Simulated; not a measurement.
CH4 (I-43m) from a database structure, relaxed with r2SCAN+rVV10: space group I-43m (No. 217), cubic; conventional cell a = 4.505 Å, 9.15 Å³ an atom. H has 1 C at 1.09 Å; C has 4 H at 1.09 Å. The primitive cell holds 5 atoms in 45.73 Å³. No spin polarisation and no zero-point or thermal motion.

Computed values: PBE gives a gap of 7.95 eV and PBE0 (25 % exact exchange) 10.23 eV; one over PBE's mean ε∞ is 0.526. HSE06 (4×4×4) gives a least gap of 9.46 eV, direct. In PBE's bands the lowest conduction level rises by 0.110 eV from Γ to the point 0.1395 1/Å along Γ–H; the direct gap at Γ is 7.95 eV. r2SCAN's ε∞ is 1.88.

What is the density?
The cell holds 4 H, 1 C: M = 4×1.008 + 1×12.011 = 16.04 u in V = 45.73 Å³. ρ = 1.66054 × M/V = 1.66054 × 16.04/45.73 = 0.582 g/cm³, for the static r2SCAN+rVV10 lattice.

Taking the gap as linear in the share of unscreened exchange, estimate the gap of the hybrid whose share is 1/ε∞.
The slope is (10.23 − 7.95)/0.25 = 9.12 eV per unit share, so E_g ≈ 7.95 + 9.12 × 0.526 = 12.75 eV. The run with that share gives 12.78 eV (4×4×4 mesh), +0.04 eV from the straight line.

At what wavelength does absorption set in by HSE06, excitons left aside?
λ = 1239.84 eV nm/E: 131 nm for the least gap. That lies in the ultraviolet, so by this gap the crystal is transparent to visible light.

Estimate the electron mass at Γ from the rise of PBE's conduction level.
A parabola gives m*/mₑ = (ħ²/2mₑ) k²/ΔE = 3.810 × 0.1395²/0.110 = 0.674. The band flattens away from Γ; with E(1 + E/E_g) = ħ²k²/2m* the mass at the edge is 0.674/(1 + 0.110/7.95) = 0.665 (1/E_g is only a rough value for the bending). It is PBE's mass, and a gap that is too small makes it too light.

What refractive index and reflectivity at normal incidence follow, below the gap and above the phonons?
n = √1.88 = 1.371; R = ((n − 1)/(n + 1))² = (0.371/2.371)² = 2.4 % a face.

The meshes of the hybrids are coarse, so their gaps aren't converged to the digits shown.

Run times: 9 timed runs behind this (inputs of 5 atoms) needed 0.51 to 7.3 s of wall time each (median 3 s), on 4 threads of Arm Neoverse V2. For example: PBE band structure, 0.71 s; PBE0 single point, 3.5 s; HSE06 single point, 3.6 s; r2SCAN+rVV10 relaxation, 7.3 s. Launch command: `dft run input.yaml --threads 4 --pin off --max-ram 5529MiB --backend cpu --events-out ev --progress --plain --runs-dir out`. This isn't a like-for-like benchmark. The hosts were shared, and the program was a development build.
